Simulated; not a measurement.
## LaPt$_{5}$: the relaxed cell by functional

Start: a database entry of this compound, its volume slightly rescaled.

```xyz
6
Lattice="5.3568 0.0000 0.0000 -2.6784 4.6391 0.0000 0.0000 0.0000 4.3586" Properties=species:S:1:pos:R:3 pbc="T T T"
Pt   -0.0003    3.0929    0.0000
Pt    2.6781    1.5462    0.0000
Pt    2.6784    0.0000    2.1793
Pt    1.3392    2.3196    2.1793
Pt   -1.3392    2.3196    2.1793
La    0.0000    0.0000    0.0000
```

Atoms and cell were relaxed at zero pressure with plane-wave PAW DFT (one set of PAW datasets, made under PBE, for all functionals; 420 eV, r2SCAN 500 eV; 6×6×6 Γ-centred mesh, fermi-dirac occupations of width 0.020 eV; no spin polarisation, no spin-orbit coupling, no dispersion correction), keeping the symmetry (P6/mmm, No. 191).

Four functionals were used, LDA, PBEsol, PBE and r2SCAN. Their relaxed conventional cells, unnamed:

| run | a (Å) | c (Å) | volume (Å³/atom) |
| --- | --- | --- | --- |
| A | 5.466 | 4.414 | 19.04 |
| B | 5.359 | 4.324 | 17.93 |
| C | 5.440 | 4.373 | 18.68 |
| D | 5.394 | 4.355 | 18.28 |

Problem. Which run is LDA's and which PBE's?

Solution. B is LDA, which overbinds and gives the smallest cell, and A is PBE, as a rule the largest. Of the two between, D is PBEsol and C is r2SCAN, an order that varies from crystal to crystal. Formation energies in eV an atom: LDA -0.734, PBEsol -0.728, PBE -0.751, r2SCAN -0.827.

Caveats: each relaxation keeps the start's symmetry, so a distorted cell may lie lower; computed cells are at 0 K with fixed nuclei; no spin-orbit coupling, which moves formation energies of heavy elements; formation energies are at zero smearing against the elements' usual phases under the same functional, gases as free molecules, uncorrected.

Time and hardware: 5 timed runs behind this (inputs of 6 atoms) took 42 to 98 s of wall time each (median 62 s), on 2 threads of AMD EPYC 7R43 (Zen 3). Launch command: `dft run input.yaml --threads 2 --pin off --max-ram 5632MiB --backend cpu --events-out ev --progress --plain --runs-dir out`. The hosts were shared, and the program was a development build.
